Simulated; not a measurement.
# SrO: the effect of target pressure

The system is SrO.

```
Sr O
1.0
     0.00000    2.56630    2.56630
     2.56630    0.00000    2.56630
     2.56630    2.56630    0.00000
Sr O
1 1
Direct
  0.50000 0.50000 0.50000
  0.00000 0.00000 0.00000
```

Alike in all runs:

| Quantity | Value |
| --- | --- |
| Program | unnamed code |
| Task | relaxation of cell and atoms |
| Functional | PBE |
| Potentials or basis | all-electron LAPW, scalar-relativistic |
| Basis error allowed | 0.001 eV/atom |
| k mesh | 9 × 9 × 9 |
| Occupations | fermi-dirac, width 0.05 eV |
| Spin | no spin polarisation |

Each run relaxes the cell or the atoms first.

```csv
target pressure,target pressure,relaxed volume (Å³/atom),gap on the mesh (eV)
0 GPa,-,17.52,3.38
2 GPa,2 GPa,17.14,3.37
5 GPa,5 GPa,16.63,3.36
10 GPa,10 GPa,?,?
20 GPa,20 GPa,14.88,3.24
30 GPa,30 GPa,14.10,3.10
```

Question: What does the run with target pressure 10 GPa give?

Answer: Relaxed volume 15.93 Å³/atom; gap on the mesh 3.33 eV.

Worked out: In Murnaghan's law V^(-B') rises as a straight line in P. The other rows fit best with B' = 4.0, V0 = 17.52 Å³/atom and B0 = 87 GPa, which gives 15.93 Å³/atom at 10 GPa, against the run's 15.93. A parabola through the other rows of the gap on the mesh, of slope -0.00694 eV per GPa there, gives 3.33 eV, against the run's 3.33.

Caveats: an odd mesh through Γ misses points on the zone boundary, where band edges often lie; the volume moved by over 15 % (some runs).

Cost: 6 timed runs behind this (PBE cell relaxation; inputs of 2 atoms) took 14 to 21 s of wall time each (median 18 s), on one thread of Arm Neoverse V2. Launch command: `dft run input.yaml --threads 1 --pin off --max-ram 3072MiB --backend cpu --events-out ev --progress --plain --runs-dir out`. The hosts were shared with other jobs. The program was a development build.
